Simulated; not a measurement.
CrN:

```
CELL_PARAMETERS angstrom
2.67179 0.00000 0.00000
-1.33589 2.31383 0.00000
0.00000 0.00000 2.57894
ATOMIC_POSITIONS crystal
Cr 0.66667 0.33333 0.50000
N 0.33333 0.66667 0.00000
```

The cell comes from a database or a generator and needn't be the stable form of this composition.

Alike in all runs: program unnamed; functional PBEsol; potentials or basis built-in PAW; cutoff 420 eV (not typed: the program's choice for these potentials); k mesh 10 × 10 × 9; occupations fermi-dirac, width 0.05 eV.

Q: Only the start or the spin constraint differs. Which run ends lowest in energy?
A. collinear spin, ferromagnetic start of up to 0.8 μB; fixed moment 0.8
B. collinear spin, ferromagnetic start of up to 1.5 μB; fixed moment 1.5
C. collinear spin, program default start; fixed moment 0
D. collinear spin, ferromagnetic start of up to 3.8 μB; fixed moment 3.8
E. collinear spin, ferromagnetic start of up to 2.2 μB; fixed moment 2.2
F. collinear spin, ferromagnetic start of up to 3 μB; fixed moment 3

A: C.

```tsv
start	free energy over the lowest (meV/atom)	net moment (μB)	site or absolute moments (μB)	gap
collinear spin, ferromagnetic start of up to 6 μB; fixed moment 6	5257.6	6.00	Cr +3.38; N +1.38	-
collinear spin, ferromagnetic start of up to 1.5 μB; fixed moment 1.5	271.9	1.50	Cr +1.30; N -0.06	-
collinear spin, ferromagnetic start of up to 0.8 μB; fixed moment 0.8	48.3	0.80	Cr +0.74; N -0.05	-
collinear spin, ferromagnetic start of up to 4.5 μB; fixed moment 4.5	2770.2	4.50	Cr +2.91; N +0.68	-
collinear spin, ferromagnetic start of up to 3.8 μB; fixed moment 3.8	1828.0	3.80	Cr +2.67; N +0.36	-
collinear spin, ferromagnetic start of up to 2.2 μB; fixed moment 2.2	551.7	2.20	Cr +1.83; N -0.05	-
collinear spin, program default start; fixed moment 0	0.0	0.00	-	-
collinear spin, ferromagnetic start of up to 3 μB; fixed moment 3	930.1	3.00	Cr +2.40; N -0.02	-
```

All polarised runs hold their moment fixed, so the table maps the energy against it. A still lower state may exist.

Caveats: the total moment is fixed, so each spin has its own Fermi level; a cell with one magnetic atom can't hold antiferromagnetic order, which such compounds often take (some runs).

Cost: 8 timed runs behind this (PBEsol single point; inputs of 2 atoms) took 1.4 to 2.2 s of wall time each (median 1.8 s), on 2 threads of Intel Xeon Platinum 8375C (Ice Lake). Launch command: `dft run input.yaml --threads 2 --pin off --max-ram 5632MiB --backend cpu --events-out ev --progress --plain --runs-dir out`. The hosts were shared, so the times are rough. The program was a development build.
